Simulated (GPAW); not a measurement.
The system is CaO.

```
Ca O
1.0
     0.00000    2.40356    2.40356
     2.40356    0.00000    2.40356
     2.40356    2.40356    0.00000
Ca O
1 1
Direct
  0.00000 0.00000 0.00000
  0.50000 0.50000 0.50000
```

The cell is a database's computed one.

- Program: GPAW 26.7.0
- Task: relaxation of cell and atoms
- Functional: BLYP
- Potentials or basis: PAW data sets generated in the run's folder for this functional
- Cutoff: 800 eV
- Basis: pw
- k mesh: 10 × 10 × 10
- Occupations: fermi-dirac, width 0.05 eV
- Spin: no spin polarisation

At the start: pressure 4.8 GPa; volume 13.89 Å³/atom.

Question: How do energy, volume and symmetry change on relaxing?

Answer: Over 13 steps the energy falls by 9.4 meV/atom and the volume is 14.50 Å³/atom (+4.4 %); space group Fm-3m (No. 225, to 0.05 Å).

The path:
| step | energy change (eV) | largest force (eV/Å) | pressure (GPa) | volume (Å³) |
| --- | --- | --- | --- | --- |
| 1 | 0.0000 | 0.0000 | 4.83 | 27.77 |
| 2 | -0.0050 | 0.0000 | 4.08 | 27.95 |
| 3 | -0.0122 | 0.0000 | 2.73 | 28.27 |
| 4 | -0.0176 | 0.0000 | 1.06 | 28.71 |
| 5 | -0.0186 | 0.0000 | -0.64 | 29.19 |
| 6 | -0.0187 | 0.0000 | -0.62 | 29.18 |
| 7 | -0.0187 | 0.0000 | -0.58 | 29.17 |
| 8 | -0.0188 | 0.0000 | -0.52 | 29.15 |
| 9 | -0.0188 | 0.0000 | -0.44 | 29.13 |
| 10 | -0.0188 | 0.0000 | -0.34 | 29.10 |
| 11 | -0.0189 | 0.0000 | -0.23 | 29.07 |
| 12 | -0.0189 | 0.0000 | -0.12 | 29.04 |
| 13 | -0.0189 | 0.0000 | 0.02 | 29.00 |

Final structure:
```cif
data_structure
_symmetry_space_group_name_H-M 'P 1'
_symmetry_Int_Tables_number 1
_cell_length_a 3.4484
_cell_length_b 3.4484
_cell_length_c 3.4484
_cell_angle_alpha 60.000
_cell_angle_beta 60.000
_cell_angle_gamma 60.000
_cell_volume 29.00
loop_
_atom_site_label
_atom_site_type_symbol
_atom_site_fract_x
_atom_site_fract_y
_atom_site_fract_z
_atom_site_occupancy
Ca1 Ca 0.00000 0.00000 0.00000 1
O1 O 0.50000 0.50000 0.50000 1
```

Caveat: the real-space grid changes only in steps as the cell moves.

Time and hardware: the BLYP cell relaxation behind this (2 atoms in its input) needed 3.8 min (wall time) on one thread of Arm Neoverse V1. The host was shared with other jobs.
